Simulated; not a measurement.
# Lu2Pd2Pb: relaxation

The command:

```bash
dft run input.yaml --threads 2 --pin off --max-ram 2560MiB --backend cpu --events-out ev --progress --plain --runs-dir out
```

The input file (plane waves):

```yaml
crystal:
  lattice:
    - [7.707459, 0.0, 0.0]
    - [0.0, 7.707459, 0.0]
    - [0.0, 0.0, 3.566591]
  atoms:
    - { symbol: Pd, position: [0.3717, 0.8717, 0.0] }
    - { symbol: Pd, position: [0.1283, 0.3717, 0.0] }
    - { symbol: Pd, position: [0.6283, 0.1283, 0.0] }
    - { symbol: Pd, position: [0.8717, 0.6283, 0.0] }
    - { symbol: Lu, position: [0.1684, 0.6684, 0.5] }
    - { symbol: Lu, position: [0.3316, 0.1684, 0.5] }
    - { symbol: Lu, position: [0.8316, 0.3316, 0.5] }
    - { symbol: Lu, position: [0.6684, 0.8316, 0.5] }
    - { symbol: Pb, position: [0.0, 0.0, 0.0] }
    - { symbol: Pb, position: [0.5, 0.5, 0.0] }
  symmetry: { tolerance: 0.0003 }
kpoints:
  mp_grid: { grid: [4, 4, 9], shift: [0, 0, 0] }
magnetization:
  spin_polarized: false
scf:
  occupations: { method: fermi_dirac }
  lower_state_search: "off"
hamiltonian:
  pseudopotentials: { kind: paw }
  xc: pbe
basis:
  ecutwfc: 420
  fft_grid_basis: typed
relax:
  max_steps: 60
  cell: { p_target: 20.0 }
output:
  forces: true
  stress: true
  eigenvalues: true
  bader: true
  populations: true
  elf: true
  write_potential: true
  volumetric_format: npy
  dos:
    e_range: [-12, 8]
    de: 0.05
    projected: { site_lists: { Lu: [Lu], Pb: [Pb], Pd: [Pd] } }
checkpoint:
  read: saved_state
```

Origin of the cell: a database entry, scaled a little.

The smearing width isn't typed, so it takes its default of 0.1 eV.

The saved state is a converged single point of the same cell.

Steps («new basis» is an SCF on plane waves selected anew at the same cell):

| step | ΔH (meV/atom) | max force component (eV/Å) | P (GPa) | volume (Å³) | SCF iterations | step was |
| --- | --- | --- | --- | --- | --- | --- |
| 1 | 0.0 | 0.080 | 3.22 | 211.87 | 9 | accepted |
| 2 | -140.6 | 0.201 | 23.70 | 183.26 | 9 | accepted |
| 3 | -146.4 | 0.047 | 19.31 | 187.58 | 8 | accepted |
| 4 | -146.7 | 0.023 | 19.92 | 186.85 | 6 | accepted |
| 5 | -146.7 | 0.006 | 20.02 | 186.72 | 7 | accepted |
| 6 | -145.8 | 0.006 | 20.02 | 186.72 | 8 | new basis |

Step 1, with forces in eV/Å:

```xyz
10
Lattice="7.707 0.000 0.000 0.000 7.707 0.000 0.000 0.000 3.567" Properties=species:S:1:pos:R:3:forces:R:3 pbc="T T T" step=1
Pd    2.865    6.719    0.000    0.080    0.080    0.000
Pd    0.989    2.865    0.000   -0.080    0.080    0.000
Pd    4.843    0.989    0.000   -0.080   -0.080    0.000
Pd    6.719    4.843    0.000    0.080   -0.080    0.000
Lu    1.298    5.152    1.783   -0.003   -0.003    0.000
Lu    2.556    1.298    1.783    0.003   -0.003    0.000
Lu    6.410    2.556    1.783    0.003    0.003    0.000
Lu    5.152    6.410    1.783   -0.003    0.003    0.000
Pb    0.000    0.000    0.000    0.000    0.000    0.000
Pb    3.854    3.854    0.000    0.000    0.000    0.000
```

Step 2, with forces in eV/Å:

```xyz
10
Lattice="7.353 0.000 0.000 0.000 7.353 0.000 0.000 0.000 3.390" Properties=species:S:1:pos:R:3:forces:R:3 pbc="T T T" step=2
Pd    2.736    6.413    0.000   -0.152   -0.152    0.000
Pd    0.940    2.736    0.000    0.152   -0.152    0.000
Pd    4.617    0.940    0.000    0.152    0.152    0.000
Pd    6.413    4.617    0.000   -0.152    0.152    0.000
Lu    1.238    4.915    1.695    0.201    0.201    0.000
Lu    2.438    1.238    1.695   -0.201    0.201    0.000
Lu    6.114    2.438    1.695   -0.201   -0.201    0.000
Lu    4.915    6.114    1.695    0.201   -0.201    0.000
Pb    0.000    0.000    0.000    0.000    0.000    0.000
Pb    3.676    3.676    0.000    0.000    0.000    0.000
```

Step 3, with forces in eV/Å:

```xyz
10
Lattice="7.453 0.000 0.000 0.000 7.453 0.000 0.000 0.000 3.377" Properties=species:S:1:pos:R:3:forces:R:3 pbc="T T T" step=3
Pd    2.778    6.505    0.000   -0.047   -0.047    0.000
Pd    0.948    2.778    0.000    0.047   -0.047    0.000
Pd    4.675    0.948    0.000    0.047    0.047    0.000
Pd    6.505    4.675    0.000   -0.047    0.047    0.000
Lu    1.268    4.995    1.689    0.044    0.044    0.000
Lu    2.458    1.268    1.689   -0.044    0.044    0.000
Lu    6.184    2.458    1.689   -0.044   -0.044    0.000
Lu    4.995    6.184    1.689    0.044   -0.044    0.000
Pb    0.000    0.000    0.000    0.000    0.000    0.000
Pb    3.726    3.726    0.000    0.000    0.000    0.000
```

Step 4, with forces in eV/Å:

```xyz
10
Lattice="7.452 0.000 0.000 0.000 7.452 0.000 0.000 0.000 3.365" Properties=species:S:1:pos:R:3:forces:R:3 pbc="T T T" step=4
Pd    2.778    6.504    0.000   -0.023   -0.023    0.000
Pd    0.948    2.778    0.000    0.023   -0.023    0.000
Pd    4.674    0.948    0.000    0.023    0.023    0.000
Pd    6.504    4.674    0.000   -0.023    0.023    0.000
Lu    1.270    4.996    1.682    0.021    0.021    0.000
Lu    2.456    1.270    1.682   -0.021    0.021    0.000
Lu    6.182    2.456    1.682   -0.021   -0.021    0.000
Lu    4.996    6.182    1.682    0.021   -0.021    0.000
Pb    0.000    0.000    0.000    0.000    0.000    0.000
Pb    3.726    3.726    0.000    0.000    0.000    0.000
```

Step 6, with forces in eV/Å:

```xyz
10
Lattice="7.453 0.000 0.000 0.000 7.453 0.000 0.000 0.000 3.362" Properties=species:S:1:pos:R:3:forces:R:3 pbc="T T T" step=6
Pd    2.777    6.504    0.000   -0.006   -0.006    0.000
Pd    0.949    2.777    0.000    0.006   -0.006    0.000
Pd    4.675    0.949    0.000    0.006    0.006    0.000
Pd    6.504    4.675    0.000   -0.006    0.006    0.000
Lu    1.271    4.998    1.681    0.006    0.006    0.000
Lu    2.455    1.271    1.681   -0.006    0.006    0.000
Lu    6.181    2.455    1.681   -0.006   -0.006    0.000
Lu    4.998    6.181    1.681    0.006   -0.006    0.000
Pb    0.000    0.000    0.000    0.000    0.000    0.000
Pb    3.726    3.726    0.000    0.000    0.000    0.000
```

```
Enthalpy lowered by     : 145.8 meV/atom
Volume change           : -11.87 %
Final pressure          : 20.02 GPa
Relaxation steps listed : 6
```

Caveats: no spin-orbit coupling, though heavy elements are present; the relaxation held the start's symmetry, so the end may be a saddle point.

It ran for 5.5 min on 2 threads of Arm Neoverse V1, with other jobs on the host, peak memory 0.97 GiB, from a saved density.
